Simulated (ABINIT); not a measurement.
# CoTe (P6_3/mmc) in ABINIT: reference runs

Aim: a first look at CoTe with PBE, on the cell as given.

All numbers are computed with ABINIT 10.8.3 (patched build); they aren't measurements. Logs are shortened: lines on timing, memory, paths and dates and some standing lists are left out, and cuts for length are marked. The log counts tension as positive stress, the text compression.

## (1) The crystal as given

Symmetry: P6_3/mmc, No. 194, hexagonal system. The conventional cell has a = 3.886 Å, b = 3.886 Å, c = 5.360 Å, α = 90.00°, β = 90.00°, γ = 120.00°. Te (site symmetry -6m2) is surrounded by 6 Co at 2.61 Å. Co (site symmetry -3m) is surrounded by 6 Te at 2.61 Å and 2 Co at 2.68 Å.

## (2) Single point, PBE, collinear spin, ferromagnetic start

The input, run.abi:

```
# Pseudopotentials
pp_dirpath "./"
pseudos "Te.GGA_PBE-JTH.xml, Co.GGA_PBE-JTH.xml"

# Structure
acell 3.886 3.886 5.36 Angstrom
rprim
     1.0000000000     0.0000000000     0.0000000000
    -0.5000000000     0.8660254038     0.0000000000
     0.0000000000     0.0000000000     1.0000000000
ntypat 2
znucl 52 27
natom 4
typat 1 1 2 2
xred
     0.6666666667     0.3333333333     0.7500000000
     0.3333333333     0.6666666667     0.2500000000
     0.0000000000     0.0000000000     0.5000000000
     0.0000000000     0.0000000000     0.0000000000

# Plane-wave basis
ecut 707.496042 eV
pawecutdg 48.0

# k points
kptopt 1
ngkpt 8 8 5
nshiftk 1
shiftk 0.0 0.0 0.0

# Exchange and correlation
ixc 11

# Bands and occupations
nband 29
occopt 3
tsmear 0.00183747

# Spin
nsppol 2
spinat
     0.0000000000     0.0000000000     0.0000000000
     0.0000000000     0.0000000000     0.0000000000
     0.0000000000     0.0000000000     2.0000000000
     0.0000000000     0.0000000000     2.0000000000

# SCF cycle
nstep 100
tolvrs 1.0e-9

# Output
iomode 3
prtwf 0
prteig 0
prtebands 0
enunit 2
prtden 1
prtvha 1
prtvclmb 1
prtpot 1
```

Potentials or basis: JTH PAW PBE v2.0.

Started as:

```bash
$ abinit run.abi > log 2>&1
```

run.abo:

```text
.Version 10.8.3 of ABINIT
 Symmetries : space group P6_3/m m c (#194); Bravais hP (primitive hexag.)
================================================================================
 Values of the parameters that define the memory need of the present run
     intxc =       0    ionmov =       0      iscf =      17    lmnmax =      18
     lnmax =       6     mgfft =      48  mpssoang =       3    mqgrid =    3159
     natom =       4  nloc_mem =       2    nspden =       2   nspinor =       1
    nsppol =       2      nsym =      24    n1xccc =       1    ntypat =       2
    occopt =       3   xclevel =       2
       mpw =        3017          nfft =       62208          nkpt =          30
 PAW method is used; the additional fine FFT grid is defined by:
   mgfftf=        64    nfftf =    147456
================================================================================
================================================================================

--------------------------------------------------------------------------------
------------- Echo of variables that govern the present computation ------------
--------------------------------------------------------------------------------
 -outvars: echo values of preprocessed input variables --------
            acell      7.3434757253E+00  7.3434757253E+00  1.0128932035E+01 Bohr
              amu      1.27600000E+02  5.89332000E+01
             ecut      2.60000000E+01 Hartree
           enunit           2
              ixc          11
         kptrlatt        8    0    0      0    8    0      0    0    5
          kptrlen      5.06446602E+01
            natom           4
            nband          29
            ngfft          36      36      48
          ngfftdg          48      48      64
             nkpt          30
           nspden           2
           nsppol           2
            nstep         100
             nsym          24
           ntypat           2
           occopt           3
        pawecutdg      4.80000000E+01 Hartree
         pawxcdev           0
        prtebands           0
           prteig           0
           prtpot           1
         prtvclmb           1
           prtvha           1
            prtwf           0
            rprim      1.0000000000E+00  0.0000000000E+00  0.0000000000E+00
                      -5.0000000000E-01  8.6602540380E-01  0.0000000000E+00
                       0.0000000000E+00  0.0000000000E+00  1.0000000000E+00
          spgroup         194
           spinat      0.0000000000E+00  0.0000000000E+00  0.0000000000E+00
                       0.0000000000E+00  0.0000000000E+00  0.0000000000E+00
                       0.0000000000E+00  0.0000000000E+00  2.0000000000E+00
                       0.0000000000E+00  0.0000000000E+00  2.0000000000E+00
           tolvrs      1.00000000E-09
           tsmear      1.83747000E-03 Hartree
            typat      1  1  2  2
           useylm           1
           xangst      1.9430000000E+00  1.1217915731E+00  4.0200000000E+00
                       2.6071596346E-16  2.2435831461E+00  1.3400000000E+00
[... 216 lines left out ...]

 Fermi (or HOMO) energy (eV) =  -0.90477   Average Vxc (eV)= -11.39649
 Eigenvalues (   eV  ) for nkpt=  30  k points, SPIN UP:
 kpt#   1, nband= 29, wtk=  0.00313, kpt=  0.0000  0.0000  0.0000 (reduced coord)
 -95.47992  -95.47281  -58.88913  -58.80668  -58.78867  -58.78867  -58.78063  -58.78063
 -15.53229  -12.32257   -8.16494   -5.21816   -5.21816   -3.55386   -2.93149   -2.93149
  -2.51003   -2.51003   -1.81244   -1.81244   -1.59420   -1.59420   -0.43876    0.33702
   1.24100    1.24100    1.50813    3.77140    4.59670
 prteigrs : prtvol=0 or 1, do not print more k-points.

 Eigenvalues (   eV  ) for nkpt=  30  k points, SPIN DOWN:
 kpt#   1, nband= 29, wtk=  0.00313, kpt=  0.0000  0.0000  0.0000 (reduced coord)
 -95.48010  -95.47299  -58.88931  -58.80685  -58.78885  -58.78885  -58.78081  -58.78081
 -15.53229  -12.32257   -8.16495   -5.21824   -5.21824   -3.55398   -2.93157   -2.93157
  -2.51018   -2.51018   -1.81244   -1.81244   -1.59434   -1.59434   -0.43892    0.33701
   1.24087    1.24087    1.50811    3.77136    4.59669
 prteigrs : prtvol=0 or 1, do not print more k-points.

--- !EnergyTerms
iteration_state     : {dtset: 1, }
comment             : Components of total free energy in Hartree
kinetic             :  2.89907874796124E+01
hartree             :  1.11591022264827E+02
xc                  : -1.45091962872538E+01
Ewald energy        : -1.69974716047744E+02
psp_core            :  2.43662819652003E+01
local_psp           : -3.38822418179113E+02
PAW spherical_terms :  4.89030533711555E+01
internal            : -3.09455185433316E+02
'-kT*entropy'       : -1.27626761705991E-03
total_energy        : -3.09456461700933E+02
total_energy_eV     : -8.42073930565871E+03
...

--- !EnergyTermsDC
iteration_state     : {dtset: 1, }
comment             : '"Double-counting" decomposition of free energy'
band_energy         : -4.53685789402592E+01
Ewald energy        : -1.69974716047744E+02
psp_core            :  2.43662819652003E+01
xc_dc               : -1.11746949895806E+02
PAW spherical_terms : -6.73122356322152E+00
internal            : -3.09455186481831E+02
'-kT*entropy'       : -1.27626761705991E-03
total_energy_dc     : -3.09456462749448E+02
total_energy_dc_eV  : -8.42073933419026E+03
...

--- !EnergyTermsWithPAWCore
iteration_state     : {dtset: 1, }
comment             : 'Components of total free energy, including PAW core contributions'
Total energy        : -1.63760904038324E+04
Total energy DC     : -1.63760904048809E+04
Total energy (eV)   : -4.45616121177786E+05
Total energy DC (eV): -4.45616121206318E+05
...

 Cartesian components of stress tensor (hartree/bohr^3)
  sigma(1 1)= -1.05038864E-04  sigma(3 2)=  0.00000000E+00
  sigma(2 2)= -1.05038865E-04  sigma(3 1)=  0.00000000E+00
  sigma(3 3)= -2.00516951E-05  sigma(2 1)=  0.00000000E+00

-Cartesian components of stress tensor (GPa)         [Pressure=  2.2569E+00 GPa]
- sigma(1 1)= -3.09035006E+00  sigma(3 2)=  0.00000000E+00
- sigma(2 2)= -3.09035012E+00  sigma(3 1)=  0.00000000E+00
- sigma(3 3)= -5.89941238E-01  sigma(2 1)=  0.00000000E+00

== END DATASET(S) ==============================================================
================================================================================

 -outvars: echo values of variables after computation  --------
            acell      7.3434757253E+00  7.3434757253E+00  1.0128932035E+01 Bohr
           etotal     -3.0945646275E+02
            fcart      1.8333588371E-28 -6.3509413085E-29 -0.0000000000E+00
                      -2.5667023719E-28  2.1169804362E-29 -0.0000000000E+00
                       3.6667176741E-29  2.1169804362E-29 -0.0000000000E+00
                       3.6667176741E-29  2.1169804362E-29 -0.0000000000E+00
            rprim      1.0000000000E+00  0.0000000000E+00  0.0000000000E+00
                      -5.0000000000E-01  8.6602540380E-01  0.0000000000E+00
                       0.0000000000E+00  0.0000000000E+00  1.0000000000E+00
           strten     -1.0503886365E-04 -1.0503886550E-04 -2.0051695107E-05
                       0.0000000000E+00  0.0000000000E+00  0.0000000000E+00
           xangst      1.9430000000E+00  1.1217915731E+00  4.0200000000E+00
                       2.6071596346E-16  2.2435831461E+00  1.3400000000E+00
                       0.0000000000E+00  0.0000000000E+00  2.6800000000E+00
                       0.0000000000E+00  0.0000000000E+00 -1.4876988530E-16
             xred      6.6666666667E-01  3.3333333333E-01  7.5000000000E-01
                       3.3333333333E-01  6.6666666667E-01  2.5000000000E-01
                       0.0000000000E+00  0.0000000000E+00  5.0000000000E-01
                       0.0000000000E+00  0.0000000000E+00 -2.7755575616E-17
 Calculation completed.
```

Wall time 6.8 min (1 thread of Intel Xeon at 2.70GHz, shared host); peak memory 0.31 GiB.

Results:

```
Free energy                                           : -8420.7393 eV
Pressure                                              : 2.3 GPa
Band gap on the k mesh                                : none (metal or under the smearing width)
Net moment                                            : 0.00 μB per cell
Valence electrons inside the program's atomic spheres : Te 3.15; Co 15.60
```

Stress tensor (GPa, compression positive):
```
3.09 0.00 0.00
0.00 3.09 0.00
0.00 0.00 0.59
```

Caveat: the starting moments collapsed, and a magnetic state may lie lower.

## (3) Single point, PBE, collinear spin, ferromagnetic start

The input, run.py:

```python
import json, os
import numpy as np
from ase.units import GPa
from ase.calculators.abinit import Abinit, AbinitProfile
from ase import Atoms

atoms = Atoms(['Te', 'Te', 'Co', 'Co'],
              cell=[[3.886, 0.0, 0.0], [-1.943, 3.3653747191, 0.0], [0.0, 0.0, 5.36]],
              scaled_positions=[[0.6666666667, 0.3333333333, 0.75], [0.3333333333, 0.6666666667, 0.25], [0.0, 0.0, 0.5], [0.0, 0.0, 0.0]],
              pbc=True)
atoms.set_initial_magnetic_moments([0.0, 0.0, 2.0, 2.0])

profile = AbinitProfile(command='abinit', pp_paths=[os.path.abspath('pseudos')])
params = dict(
    pps='pawxml', xc='PBE',
    ecut=707.496,
    pawecutdg=1306.1465,
    kptopt=1,
    ngkpt=[8, 8, 5],
    nshiftk=1,
    shiftk=[0.0, 0.0, 0.0],
    ixc=11,
    nband=29,
    occopt=3,
    tsmear=0.05,
    nstep=100,
    tolvrs=1e-09,
    prtwf=0,
    prtden=0,
)

atoms.calc = Abinit(profile=profile, directory='run', **params)
energy = atoms.get_potential_energy()
forces = atoms.get_forces()
stress = atoms.get_stress()
print(f'energy {energy:.6f} eV')
print('forces (eV/A)')
print(np.round(forces, 5))
print('stress (GPa, Voigt, tension positive)', np.round(stress / GPa, 4))
json.dump(dict(energy=energy, forces=forces.tolist(), stress=stress.tolist(), cell=atoms.cell.tolist(), frac=atoms.get_scaled_positions(wrap=False).tolist()), open('results.json', 'w'))
```

Potentials or basis: JTH PAW PBE v2.0.

Started as:

```bash
$ python run.py
```

The log of the run:

```text
energy -8420.739306 eV
forces (eV/A)
[[-0. -0. -0.]
 [-0. -0. -0.]
 [-0. -0. -0.]
 [-0. -0. -0.]]
stress (GPa, Voigt, tension positive) [-3.0903 -3.0903 -0.5899  0.      0.      0.    ]
```

abinit.in:

```text
spinat
0.00000000000000 0.00000000000000 0.00000000000000
0.00000000000000 0.00000000000000 0.00000000000000
0.00000000000000 0.00000000000000 2.00000000000000
0.00000000000000 0.00000000000000 2.00000000000000
ecut 707.496 eV
ixc 11
kptopt 1
natom 4
nband 29
ngkpt
8 8 5
nshiftk 1
nsppol 2
nstep 100
occopt 3
pawecutdg 1306.1465 eV
prtden 0
prtwf 0
shiftk
0.0 0.0 0.0
tolvrs 1e-09
tsmear 0.05 eV
#Definition of the unit cell
acell
1.00000000000000 1.00000000000000 1.00000000000000 Angstrom
rprim
3.88600000000000 0.00000000000000 0.00000000000000
-1.94300000000000 3.36537471910000 0.00000000000000
0.00000000000000 0.00000000000000 5.36000000000000
chkprim 0 # Allow non-primitive cells
#Definition of the atom types
ntypat 2
znucl 27 52
#Enumerate different atomic species
typat
 2 2 1 1
pseudos "./pseudos/Co.GGA_PBE-JTH.xml,
./pseudos/Te.GGA_PBE-JTH.xml"
#Definition of the atoms
xcart
3.67173786286833 2.11987884309281 7.59669902586445
-0.00000000036717 4.23975768682158 2.53223300862148
0.00000000000000 0.00000000000000 5.06446601724297
0.00000000000000 0.00000000000000 0.00000000000000
chkexit 1 # abinit.exit file in the running directory terminates after the current SCF
```

abinit.abo:

```text
.Version 10.8.3 of ABINIT
 Symmetries : space group P6_3/m m c (#194); Bravais hP (primitive hexag.)
================================================================================
 Values of the parameters that define the memory need of the present run
     intxc =       0    ionmov =       0      iscf =      17    lmnmax =      18
     lnmax =       6     mgfft =      48  mpssoang =       3    mqgrid =    3159
     natom =       4  nloc_mem =       2    nspden =       2   nspinor =       1
    nsppol =       2      nsym =      24    n1xccc =       1    ntypat =       2
    occopt =       3   xclevel =       2
       mpw =        3017          nfft =       62208          nkpt =          30
 PAW method is used; the additional fine FFT grid is defined by:
   mgfftf=        64    nfftf =    147456
[... 318 lines left out ...]
                      -0.0000000000E+00 -0.0000000000E+00 -0.0000000000E+00
                      -0.0000000000E+00 -0.0000000000E+00 -0.0000000000E+00
            rprim      3.8860000000E+00  0.0000000000E+00  0.0000000000E+00
                      -1.9430000000E+00  3.3653747191E+00  0.0000000000E+00
                       0.0000000000E+00  0.0000000000E+00  5.3600000000E+00
           strten     -1.0503783072E-04 -1.0503783053E-04 -2.0050606213E-05
                       0.0000000000E+00  0.0000000000E+00  0.0000000000E+00
           xangst      1.9430000000E+00  1.1217915730E+00  4.0199999999E+00
                       6.4285185388E-18  2.2435831461E+00  1.3399999999E+00
                       0.0000000000E+00  0.0000000000E+00  2.6799999999E+00
                       0.0000000000E+00  0.0000000000E+00 -5.0241673044E-11
             xred      6.6666666667E-01  3.3333333333E-01  7.4999999999E-01
                       3.3333333333E-01  6.6666666667E-01  2.4999999999E-01
                       0.0000000000E+00  0.0000000000E+00  4.9999999999E-01
                       0.0000000000E+00  0.0000000000E+00 -9.3734464635E-12
 Calculation completed.
```

Wall time 6.1 min (1 thread of Intel Xeon at 2.70GHz, shared host); peak memory 0.28 GiB.

Results:

| Property | Result |
| --- | --- |
| Free energy | -8420.7393 eV |
| Pressure | 2.3 GPa |
| Band gap on the k mesh | none (metal or under the smearing width) |
| Net moment | 0.00 μB per cell |
| Valence electrons inside the program's atomic spheres | Te 3.15; Co 15.60 |

Caveat: the starting moments collapsed, and a magnetic state may lie lower. Spin-orbit coupling is left out, which matters for the levels of Te.
